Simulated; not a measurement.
## AgI: computed properties

The calculation used DFT PBE+D3(BJ), scalar-relativistic, plane waves, PAW.

Plane waves to 420 eV, a k mesh through Γ of 6×6×6 on the computed 4-atom cell and Gaussian smearing (0.02 eV); no spin polarisation.

The structure is relaxed at this level of theory with its symmetry kept. This form isn't the usual stable structure of the compound.

```
Ag I
1.0
     4.39090    0.00000    0.00000
     0.00000    4.39090    0.00000
     0.00000    0.00000    6.24010
Ag I
2 2
Cartesian
  0.0000 0.0000 0.0000
  2.1954 2.1954 0.0000
  2.1954 0.0000 1.8732
  0.0000 2.1954 4.3669
```

| Quantity | Value |
| --- | --- |
| Space group | P4/nmm (No. 129) |
| Volume per atom | 30.08 Å³ |
| Kohn–Sham band gap | 1.25 eV, direct at Γ |
| Löwdin character of the top 1 eV of the valence band | I 5p 72 %, Ag 4d 25 % |
| Löwdin character of the lowest 1 eV of the conduction band | Ag 5s 52 %, I 5p 35 %, I 5s 9 % |
| Electron masses at the edge by Cartesian direction of the standard setting (m_e; degenerate bands sorted by energy; no spin-orbit coupling) | x: 0.18; y: 0.18; z: 0.24 |
| Hole masses at the edge by Cartesian direction of the standard setting (m_e; degenerate bands sorted by energy; no spin-orbit coupling) | x: 2.6, 0.18; y: 2.6, 0.18; z: 0.69, 0.69 |
| Bulk modulus | 17.8 GPa |
| Its pressure derivative | 8.7 |
| Electronic dielectric constant xx, yy, zz of the standard setting (independent particles) | 6.5, 6.5, 7.1 |
| Bader charges (e) | Ag (2 in the cell) 0.25, I (2 in the cell) -0.25 |

Spin-orbit coupling is left out, which matters for the bands of heavy elements.

Cost: 12 runs of about 8.3 core-minutes in all, on Intel Xeon 6975P-C (Granite Rapids) (shared hosts).